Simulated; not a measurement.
## Ta2CN: band structure with LDA

The system is Ta2CN.

```
Ta N C
1.0
     3.14677    0.00000    0.00000
     0.00000    3.14677    0.00000
     0.00000    0.00000    4.45770
Ta N C
2 1 1
Direct
  0.50000 0.50000 0.50000
  0.00000 0.00000 0.00000
  0.50000 0.50000 0.00000
  0.00000 0.00000 0.50000
```

The cell comes from a database or a generator and needn't be the stable form of this composition.

* Program: an electronic-structure code
* Task: band structure
* Functional: LDA
* Potentials or basis: built-in PAW
* Cutoff: 420 eV (not typed: the program's choice for these potentials)
* k mesh: 8 × 8 × 6
* Occupations: fermi-dirac, width 0.05 eV
* Spin: no spin polarisation
* Path: [["G", "X", "M", "G", "Z", "R", "A", "Z"], ["X", "R"], ["M", "A"]]
* Points for each segment of the path: 14

```json
{"Pressure": "-16.3 GPa", "Band gap on the k mesh": "none (metal or under the smearing width)"}
```

Stress tensor (GPa, compression positive):
```
-16.14   0.00   0.00
  0.00 -16.14   0.00
  0.00   0.00 -16.54
```

Levels at the corners of the path, in eV from the Fermi level:
```csv
point,band 15,band 16,band 17,band 18,band 19,band 20,band 21,band 22
Γ,-1.95,-1.79,-1.76,-1.76,-1.23,-1.23,0.23,0.24
X,-5.27,-5.14,0.60,0.70,0.80,1.85,2.36,2.67
M,-4.37,-2.88,-2.88,-1.97,2.18,2.20,3.47,3.60
Γ,-1.95,-1.79,-1.76,-1.76,-1.23,-1.23,0.23,0.24
Z,-3.78,-3.55,-2.69,-2.69,1.02,1.23,1.80,1.80
R,-6.20,-5.75,1.93,2.06,2.07,2.21,2.65,2.99
A,-5.27,-5.27,0.05,0.05,1.22,1.22,3.48,3.78
Z,-3.78,-3.55,-2.69,-2.69,1.02,1.23,1.80,1.80
X,-5.27,-5.14,0.60,0.70,0.80,1.85,2.36,2.67
R,-6.20,-5.75,1.93,2.06,2.07,2.21,2.65,2.99
M,-4.37,-2.88,-2.88,-1.97,2.18,2.20,3.47,3.60
A,-5.27,-5.27,0.05,0.05,1.22,1.22,3.48,3.78
```

Run time: 3.6 s on 2 threads of Intel(R) Xeon(R) Platinum 8375C CPU @ 2.90GHz (Ice Lake) (shared host), peak memory 0.41 GiB.

Caveat: the pressure holds a Pulay correction of +0.5 GPa for the finite cutoff; spin-orbit coupling is left out, which moves the levels of the heavy elements; the PAW data sets come from PBE, with cores solved anew for the run's functional, which leaves a small shift of forces and pressure.
